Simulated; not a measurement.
Crystal: CuO.

```
Cu O
1.0
     2.87950    0.00000    0.00000
     0.03907    2.87928    0.00000
     0.01750    0.01724    5.17634
Cu O
2 2
Direct
  0.00000 0.50000 0.00000
  0.50000 0.00000 0.50000
  0.99842 0.00167 0.74989
  0.00158 0.99833 0.25011
```

The cell comes from a database or a generator and needn't be the stable form of this composition.

Base run:

```yaml
Program: an electronic-structure code
Functional: PBE
Potentials_or_basis: PseudoDojo standard (PBE files)
Cutoff: 1252 eV
Density_cutoff: 5007 eV
k_mesh: 9 × 9 × 5
Occupations: fermi-dirac, width 0.05 eV
Spin: no spin polarisation
```

Its results: band gap on the k mesh none (metal or under the smearing width); pressure 5.6 GPa; largest force 0.012 eV/Å.

The run is repeated on the same cell with these changes: potentials or basis from PseudoDojo standard (PBE files) to JTH PAW; cutoff from 1252 eV to 1380 eV (not typed: the program's choice for these potentials). What comes out?

Band gap on the k mesh none (metal or under the smearing width); pressure 6.1 GPa; largest force 0.012 eV/Å.

Caveats: the run has no spin polarisation; semilocal functionals often make such compounds metallic where correlation or magnetic order opens a gap, which also shifts bond lengths.

Run times: of two timed runs behind this (PBE band structure; inputs of 4 atoms), the shorter needed 49 s of wall time and the longer 50 s, on 2 threads of Arm Neoverse V1. Launch command: `dft run input.yaml --threads 2 --pin off --max-ram 5632MiB --backend cpu --events-out ev --progress --plain --runs-dir out`. The hosts were shared, so the times are rough. The program was a development build.
